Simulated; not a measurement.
Ca3GeN, space group Pm-3m, a charge-density difference against the sublattices

With the program's Python interface.

The cells in order, each with its output:

In [1]:
```python
import warnings

import dft as az
import numpy as np
```

In [2]:
```python
vectors0 = np.array([
    [4.7573, 0.0, 0.0],
    [0.0, 4.7573, 0.0],
    [0.0, 0.0, 4.7573],
])
sites = [
    ("Ca", (0.0, 0.5, 0.5)),
    ("Ca", (0.5, 0.0, 0.5)),
    ("Ca", (0.5, 0.5, 0.0)),
    ("Ge", (0.0, 0.0, 0.0)),
    ("N", (0.5, 0.5, 0.5)),
]


def on_lattice(cell):
    crystal = az.Crystal(lattice=az.Lattice.of(cell))
    for symbol, position in sites:
        crystal = crystal.atom(symbol, position)
    return crystal
```

In [3]:
```python
warnings.simplefilter("ignore", az.DeckWarning)
```

In [4]:
```python
# same cell, cutoff and mesh for the crystal and its parts
def solve(crystal):
    return (
        crystal.calculation()
        .functional("pbesol")
        .scf(self_checks="low")
        .occupations("fermi_dirac", width=0.3)
        .basis(460, grid_basis="typed")
        .kpoints(5, 5, 5)
        .density()
        .run(threads=1)
    )
```

In [5]:
```python
whole = solve(on_lattice(vectors0))
difference = whole.density().channels[0].density_e_per_ang3.copy()
binding = whole.report["free_energy_ev"]
for element in ["Ca", "Ge", "N"]:
    part = az.Crystal(lattice=az.Lattice.of(vectors0))
    for symbol, position in sites:
        if symbol == element:
            part = part.atom(symbol, position)
    alone = solve(part)
    difference -= alone.density().channels[0].density_e_per_ang3
    binding -= alone.report["free_energy_ev"]
    print(f"{element} sublattice: {alone.report['n_electrons']:g} electrons, {alone.report['n_iterations']} iterations")
```
```text
Ca sublattice: 30 electrons, 6 iterations
Ge sublattice: 14 electrons, 9 iterations
N sublattice: 5 electrons, 8 iterations
```

In [6]:
```python
voxel = abs(np.linalg.det(vectors0)) / difference.size
print(f"energy of the crystal less its unpolarised sublattices: {binding / len(sites):.4f} eV/atom")
print(f"net charge of the difference {difference.sum() * voxel:.5f} e, charge moved {0.5 * np.abs(difference).sum() * voxel:.3f} e")
print(f"extremes {difference.min():.4f} and {difference.max():.4f} e/A^3")
for (symbol, position) in sites:
    index = tuple(int(round(p * n)) % n for p, n in zip(position, difference.shape))
    print(f"  change of the pseudo-density at the grid point nearest {symbol}: {difference[index]:+.4f} e/A^3")
profile = difference.mean(axis=(0, 1))
print("planar mean along the third vector:", np.round(profile[:: max(len(profile) // 12, 1)], 4))
```
```text
energy of the crystal less its unpolarised sublattices: -3.2732 eV/atom
net charge of the difference 0.00000 e, charge moved 0.886 e
extremes -0.1544 and 0.2554 e/A^3
  change of the pseudo-density at the grid point nearest Ca: -0.0384 e/A^3
  change of the pseudo-density at the grid point nearest Ca: -0.0384 e/A^3
  change of the pseudo-density at the grid point nearest Ca: -0.0384 e/A^3
  change of the pseudo-density at the grid point nearest Ge: +0.2554 e/A^3
  change of the pseudo-density at the grid point nearest N: -0.1544 e/A^3
planar mean along the third vector: [ 0.0001 -0.0029 -0.0033 -0.0021  0.0021  0.0051  0.002   0.0051  0.0021
 -0.0021 -0.0033 -0.0029]
```

Reading the output:
- These settings explore the input space; cutoff and mesh may be short of convergence.
- For a metal this k-point mesh is coarse: on a finer one energies can move by several to tens of meV an atom and pressures by half a GPa or more, differences at one mesh by less.
- Grid values close to the nuclei reflect the PAW or pseudopotential construction, not the all-electron fields.
- The starting cell is as deposited in a crystallographic database; the results hold for this polymorph, which needn't be the stable one.
- Charge moved counts every rearrangement, bonding and polarisation too, and is no transfer between atoms; the bare sublattices are artificial references. Values near the nuclei depend on the potentials.
- The whole script took 6.4 s on 1 thread of Arm Neoverse V2, with other jobs on the host, peak memory 0.42 GiB.

(Lines on the test bed's own set-up are left out of the output.)
